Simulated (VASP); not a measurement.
**LaP under changes of volume**

One of the cells (26.695 Å³/atom); the others are scaled copies at fixed shape and fractional positions:

```
La P
1.0
     0.00000    2.98865    2.98865
     2.98865    0.00000    2.98865
     2.98865    2.98865    0.00000
La P
1 1
Cartesian
  0.0000 0.0000 0.0000
  2.9886 2.9886 2.9886
```

```yaml
Program: VASP 6.6.1
Functional: PBEsol
Potentials_or_basis: VASP PAW PBE potentials, release 64 (La, P)
Cutoff: 520 eV
k_mesh: 8 × 8 × 8
Occupations: fermi-dirac, width 0.05 eV
Spin: no spin polarisation
```

```tsv
volume (Å³/atom)	energy over the lowest point (meV/atom)	pressure (GPa)
25.627	11.05	3.4
26.161	?	?
26.695	0.00	0.0
27.229	2.37	-1.5
27.762	9.40	-2.8
```

What does the run at 26.161 Å³/atom give?

Energy over the lowest point 2.72 meV/atom; pressure 1.6 GPa.

Worked out: A Birch-Murnaghan fit of order 2 (a polynomial in V^(-2/3)) to the other rows has its minimum at 26.70 Å³/atom with B0 = V·E''(V) = 76 GPa. It gives 2.70 meV/atom at 26.161 Å³/atom, against the run's 2.72, and -dE/dV = 1.6 GPa, against 1.6.

Energies are extrapolated to zero smearing.

Caveats: the PAW data sets were made with another functional, which shifts forces and pressure a little.

Time and hardware: 5 timed runs behind this (PBEsol equation of state; inputs of 2 atoms) took 40 to 49 s of wall time each (median 46 s), on one MPI rank of AMD EPYC 7R43 (Zen 3). Launch command: `mpirun -np 1 vasp_std > vasp.out`. The hosts were shared with other jobs.
